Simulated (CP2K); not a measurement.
Runs of CP2K 2026.2 on W2C. It takes space group P-3m1 (No. 164, trigonal). Conventional cell: a = 3.070 Å, b = 3.070 Å, c = 4.678 Å, α = 90.00°, β = 90.00°, γ = 120.00°. Around W (site symmetry 3m) lie 3 C at 2.13 Å. C (site symmetry -3m) is surrounded by 6 W at 2.13 Å. The cell comes from a database or a generator and needn't be the stable form of this composition.

```tsv
level	potentials or basis	NGRIDS	points a segment of the path (NPOINTS)	bands added on the path	CUTOFF of the grids	gap on the mesh (eV)	pressure (GPa)	largest force (eV/Å)
LDA	GTH_POTENTIALS W GTH-PADE-q14, C GTH-PADE-q4; TZVP-MOLOPT-PBE-GTH basis	4	10	2	450 Ry	none	-92.1	1.45
RPBE	POTENTIAL_UZH W GTH-PBE-q14, C GTH-PBE-q4; TZVP-MOLOPT-PBE-GTH basis	5	8	2	450 Ry	none	-1.6	0.01
revPBE	POTENTIAL_UZH W GTH-PBE-q14, C GTH-PBE-q4; TZVP-MOLOPT-PBE-GTH basis	5	6	6	450 Ry	none	-2.3	0.01
BLYP	GTH_POTENTIALS W GTH-BLYP-q14, C GTH-BLYP-q4; TZVP-MOLOPT-PBE-GTH basis	4	10	4	450 Ry	none	-2.9	0.45
PBEsol	POTENTIAL_UZH W GTH-PBE-q14, C GTH-PBE-q4; TZVP-MOLOPT-PBE-GTH basis	5	10	6	450 Ry	none	(a)	0.12
PBE	POTENTIAL_UZH W GTH-PBE-q14, C GTH-PBE-q4; TZVP-MOLOPT-PBE-GTH basis	5	8	4	450 Ry	none	(b)	0.02
r2SCAN	POTENTIAL_UZH W GTH-SCAN-q14, C GTH-SCAN-q4; TZVP-MOLOPT-SCAN-GTH basis	5	8	2	675 Ry	none	(c)	0.07
```

Alike in all rows: task band structure; no spin polarisation; cell as given; k mesh 10 × 10 × 6; smearing fermi-dirac 0.05 eV.

**Question.** Fill in the values left out.

**Answer.** (a) -10.4; (b) -4.0; (c) -10.0.

Caveats: spin-orbit coupling is left out, which moves the levels of the heavy elements; the basis of atomic orbitals isn't converged, which shifts pressures, moduli and gaps; the potentials were made for another functional, which shifts forces and pressure (some runs); the pressure on the cell as given is tens of GPa (some runs); forces of over 1 eV/Å show positions far from the minimum, so gaps and moduli don't describe the material at rest (some runs).

A k mesh can miss the band edges, and the runs leave out spin-orbit coupling on W.

A gap of «none» marks a metal or a gap under the smearing width.

Wall-clock times with 3 atoms in the input: revPBE band structure, 2.2 min; RPBE band structure, 2.2 min; PBE band structure, 2.3 min; LDA band structure, 2.5 min; BLYP band structure, 2.8 min; PBEsol band structure, 4.2 min; r2SCAN band structure, 8.8 min. They ran on one thread of Arm Neoverse V1. Launch command: `OMP_NUM_THREADS=1 cp2k.psmp -i w2c_bands.inp -o w2c_bands.out`. The times give a sense of scale, and aren't a controlled comparison. The hosts were shared with other jobs, which can slow a run.
